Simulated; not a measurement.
Method: DFT PBE, scalar-relativistic, plane waves, PAW.

Cutoff 420 eV; k points 10×10×10 on the computed 2-atom cell (Γ-centred); Gaussian smearing, width 0.10 eV; no spin polarisation.

Structure with the computed forces (eV/Å) in the last three columns:

```xyz
2
Lattice="0.0067 3.1684 3.1138 3.1482 -0.0113 3.1319 3.1431 3.1814 -0.0063" Properties=species:S:1:pos:R:3:forces:R:3 pbc="T T T" pressure_GPa=3.15
Y     3.3996    3.1832    3.1586   -3.4140   -0.0420   -0.1950
Sb   -0.2505   -0.0140   -0.0389    3.4140    0.0420    0.1950
```

Stress tensor (GPa, compression positive):

```
15.34 -0.33 -1.01
-0.33 -3.82  0.17
-1.01  0.17 -2.07
```

Run time: the PBE single point behind this (2 atoms in its input) took 71 s (wall time) on one thread (processor not recorded). The program was a development build.
